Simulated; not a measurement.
**Electrons against holes in Rb₂PtC₂ — the program, plane waves and PAW**

Space group P-3m1 (No. 164), 5 atoms in the cell of the first input below: a = 5.369 Å, b = 5.369 Å, c = 5.223 Å, α = 90.00°, β = 90.00°, γ = 120.00°.

The structure is a measured one, not always of the ambient phase, with its volume kept and shape and atoms relaxed (pressure 1.1 GPa with this functional, without spin–orbit coupling). Functional: PBE.

Spin–orbit coupling is left out. Kohn–Sham gap between the band edges found on a fine mesh: 1.13 eV.

Levels at points 0.012 Å⁻¹ about the band edges give the masses:

```yaml
crystal:
  lattice:
    - [5.3693288755, 0.0, 0.0]
    - [-2.6846644378, 4.6499752075, 0.0]
    - [0.0, 0.0, 5.2234715517]
  atoms:
    - { symbol: Rb, position: [0.3333333333, 0.6666666667, 0.2775531617] }
    - { symbol: Rb, position: [0.6666666667, 0.3333333333, 0.7224468383] }
    - { symbol: Pt, position: [0.0, 0.0, 0.0] }
    - { symbol: C, position: [0.0, 0.0, 0.3782171841] }
    - { symbol: C, position: [0.0, 0.0, 0.6217828159] }
basis:
  ecutwfc: 420
  ecutrho_ratio: 4
kpoints:
  mp_grid: { grid: [6, 6, 6] }
hamiltonian:
  xc: pbe
scf:
  occupations: { method: gaussian, width: 0.05 }
output:
  forces: true
  stress: true
  eigenvalues: true
  eigenstates:
    kpoints:
      - [0.0, -0.5, -0.5]
      - [0.010254663, -0.505127331, -0.5]
      - [-0.010254663, -0.494872669, -0.5]
      - [0.0, -0.491119202, -0.5]
      - [0.0, -0.508880798, -0.5]
      - [0.0, -0.5, -0.490023904]
      - [0.0, -0.5, -0.509976096]
      - [0.007251142, -0.497345898, -0.5]
      - [-0.007251142, -0.502654102, -0.5]
      - [0.007251142, -0.503625571, -0.492945835]
      - [-0.007251142, -0.496374429, -0.507054165]
      - [0.0, -0.493720327, -0.492945835]
      - [0.0, -0.506279673, -0.507054165]
      - [0.005920532, -0.497832935, -0.494240298]
      - [-0.005920532, -0.502167065, -0.505759702]
      - [0.0, -0.5, -0.5]
      - [0.010254663, -0.505127331, -0.5]
      - [-0.010254663, -0.494872669, -0.5]
      - [0.0, -0.491119202, -0.5]
      - [0.0, -0.508880798, -0.5]
      - [0.0, -0.5, -0.490023904]
      - [0.0, -0.5, -0.509976096]
      - [0.007251142, -0.497345898, -0.5]
      - [-0.007251142, -0.502654102, -0.5]
      - [0.007251142, -0.503625571, -0.492945835]
      - [-0.007251142, -0.496374429, -0.507054165]
      - [0.0, -0.493720327, -0.492945835]
      - [0.0, -0.506279673, -0.507054165]
      - [0.005920532, -0.497832935, -0.494240298]
      - [-0.005920532, -0.502167065, -0.505759702]
    de_dk: true
    e_range: [-1.166235505629, 1.164485111032]
```

```bash
dft run input.yaml --threads 8 --pin off --max-ram 15360MiB --backend cpu --events-out ev --progress --plain --runs-dir out
```

Time: 1.5 s on 8 threads of Arm Neoverse V2, on a shared host, peak memory 0.55 GiB.

Edges at k = (0.000, -0.500, -0.500) and (0.000, -0.500, -0.500); masses in electron masses along fixed Cartesian directions (which need not be the axes of a valley), negative for hole-like bands, for at most the three nearest levels of the same spin at these k-points, within 0.3 eV:

| edge | band | from the edge (meV) | degeneracy | x | y | z | 111 |
| --- | --- | --- | --- | --- | --- | --- | --- |
| valence | 1 | 0 | 1 | -5.8 | flat | -0.117 | -0.353 |
| conduction | 1 | 0 | 1 | 0.854 | 0.831 | 0.130 | 0.282 |

These curvatures agree with the slopes at the same points. They hold at the edge alone, and further out the bands need not be parabolic.

Masses are left out for further valence bands: curvatures from levels and from slopes, or those of degenerate partners, don't bear each other out. Levels left out at the same k lie 18 meV under the valence edge.

The states of the whole zone with their velocity products:

```yaml
crystal:
  lattice:
    - [5.3693288755, 0.0, 0.0]
    - [-2.6846644378, 4.6499752075, 0.0]
    - [0.0, 0.0, 5.2234715517]
  atoms:
    - { symbol: Rb, position: [0.3333333333, 0.6666666667, 0.2775531617] }
    - { symbol: Rb, position: [0.6666666667, 0.3333333333, 0.7224468383] }
    - { symbol: Pt, position: [0.0, 0.0, 0.0] }
    - { symbol: C, position: [0.0, 0.0, 0.3782171841] }
    - { symbol: C, position: [0.0, 0.0, 0.6217828159] }
basis:
  ecutwfc: 420
  ecutrho_ratio: 4
kpoints:
  mp_grid: { grid: [6, 6, 6] }
hamiltonian:
  xc: pbe
scf:
  occupations: { method: gaussian, width: 0.05 }
output:
  forces: true
  stress: true
  eigenvalues: true
  states_by_energy: { minimum_broadening: 0.05 }
```

```bash
dft run input.yaml --threads 8 --pin off --max-ram 15360MiB --backend cpu --events-out ev --progress --plain --runs-dir out
```

Time: 74 s on 8 threads of Arm Neoverse V2, on a shared host, peak memory 1.6 GiB.

From that table, at a constant relaxation time τ with Fermi–Dirac weights and rigid bands:

```tsv
T (K)	doping (cm⁻³)	μ − E_F (eV)	σ_xx/τ (10²⁰/Ω m s)	S_xx (μV/K)	Lorenz (10⁻⁸ V²/K²)	ħω_p,xx (eV)
600	n 1e19	0.462	0.00267	-381	1.57	0.114
600	p 1e19	-0.304	2.31e-05	522	0.57	0.011
600	n 1e20	0.600	0.0254	-191	1.62	0.352
600	p 1e20	-0.424	0.000226	323	0.57	0.033
600	n 1e21	0.848	0.152	-37	1.88	0.863
600	p 1e21	-0.561	0.00178	115	0.80	0.093
900	n 1e19	0.355	0.00227	-427	1.32	0.106
900	p 1e19	-0.148	2.02e-05	277	34.51	0.010
900	n 1e20	0.547	0.0216	-233	1.35	0.326
900	p 1e20	-0.329	0.000164	342	1.21	0.028
900	n 1e21	0.834	0.137	-60	1.72	0.820
900	p 1e21	-0.528	0.00136	142	0.96	0.081
```

Question: Which of the dopings listed at 600 K has the largest power factor S²σ/τ along x?

Answer: n 1e19: 0.39, p 1e19: 0.0063, n 1e20: 0.93, p 1e20: 0.024, n 1e21: 0.21, p 1e21: 0.023 (10¹¹ W/m K² s), so n 1e20 cm⁻³, if τ is the same for all. Along z the largest is 52, for p 1e21 cm⁻³, as the crystal conducts unlike along its axes.

Caveats: a Lorenz number over 3 comes from carriers at unlike energies: both signs excited across the gap, or a second valley or band; melting, decomposition and changes of phase at these temperatures weren't checked; no scattering is computed, and the gap isn't corrected; no spin-orbit coupling, which matters for these elements.

The contrast between electrons and holes is mainly one of direction. Both band edges are light along z, the axis of the Pt–C₂ chains, where Pt d and acetylide π states probably mix. Across the chains the valence edge is nearly dispersionless, while the conduction edge keeps moderate masses, which suggests more diffuse states that overlap between chains. Electrons therefore dominate transport along x, whereas along z the best listed power factor at 600 K belongs to holes: a quasi-one-dimensional band combines a large density of states with fast motion along the chain. The unequal x and y masses describe a single valley; the trigonal symmetry makes the total in-plane conductivity isotropic.

The magnitude of S_xx falls with doping except between p 1e19 and p 1e20 at 900 K. There the holes conduct so poorly along x that a few thermally excited electrons can offset much of their thermopower. Since the best hole value along z lies at the highest doping listed, the optimum itself isn't located.
